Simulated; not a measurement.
Levels of theory for CaAlSiH (P3m1)

All numbers come from a PAW code. The values are computed, spin-unpolarised, and not measurements.

CaAlSiH (P3m1) from a database of computed structures, relaxed with r2SCAN. Space group P3m1 (No. 156), trigonal; conventional cell a = 4.128 Å, c = 4.724 Å, 17.43 Å³ an atom. Ca is surrounded by 3 H at 2.42 Å and 6 Si at 3.14–3.58 Å; Al is surrounded by 1 H at 1.73 Å and 3 Si at 2.44 Å; Si is surrounded by 3 Al at 2.44 Å and 6 Ca at 3.14–3.58 Å; H is surrounded by 1 Al at 1.73 Å and 3 Ca at 2.42 Å.

Relaxed lattice by functional, symmetry kept:
```
functional  k mesh  a (Å)  c (Å)  volume (Å³/atom)
       PBE   6×6×6  4.145  4.688             17.44
    r2SCAN   6×6×6  4.128  4.724             17.43
    PBEsol   6×6×6  4.127  4.535             16.72
       LDA   6×6×6  4.094  4.439             16.11
     HSE06   6×6×4  4.128  4.717             17.40
```

Gaps on the r2SCAN cell, each the least over its mesh and the special points:
```
  level   k mesh  gap (eV)      kind                  edges  least direct gap (eV)       rough cost
    LDA  12×12×6      0.26  indirect  A → (0, 0.456, 0.159)                   1.20  21 core-seconds
 r2SCAN  12×12×6      0.63  indirect                  A → M                   1.45  60 core-seconds
  HSE06    6×6×4      0.88  indirect                  A → M                   1.68   4 core-minutes
   PBE0    6×6×4      1.50  indirect                  A → M                   2.31   4 core-minutes
r2SCAN0    6×6×4      1.65  indirect                  A → M                   2.45   6 core-minutes
```
Wave cutoffs: 420 eV, 500 eV (r2SCAN, r2SCAN0).
Points off the special ones are mesh points or PBE's searched band edges, reused at the other levels. PBE's own run along the path (0.41 eV) came before the search for the edges and missed one, so it isn't listed. Set aside, since their points miss a band edge that the other levels read or their mesh is too coarse: DDH-PBE0, LC-ωPBE.
Costs come from shared machines and give only the order. The runs had 2 threads of Arm Neoverse N1 (shared host).

With HSE06 the valence top lies at A and the conduction bottom at M, 0.88 eV higher; the smallest vertical gap, at M, is 1.68 eV.

Among these functionals the gap stays indirect.

r2SCAN (ground state on 6×6×4): The electronic dielectric tensor ε∞ is 12.75 along x and y, 10.85 along z. Born charges, averaged over directions: Ca +2.38, Al +1.82, Si -2.72, H -1.48 e. PBE (ground state on 6×6×4): ε∞: 14.73 along x and y, 12.72 along z. Born charges, averaged over directions: Ca +2.37, Al +1.84, Si -2.71, H -1.50 e.

On the PBEsol cell (a = 4.127 Å, c = 4.535 Å), with PBEsol: All optical modes at Γ are real, from 183 to 1180 cm⁻¹ without the longitudinal term; this says nothing of other wave vectors. With the long-range field the highest mode reaches 1237 cm⁻¹. By the program's warning the force constants, and with them frequencies and ε⁰, aren't converged on this mesh. The clamped-ion dielectric constant comes out as 15.96 along x and y, 14.66 along z. With the ions relaxed, ε⁰ is 23.7 in all directions. Born charges, averaged over directions: Ca +2.15, Al +2.06, Si -2.70, H -1.51 e.

The meshes of the hybrids are coarse, so their gaps aren't converged to the digits shown.
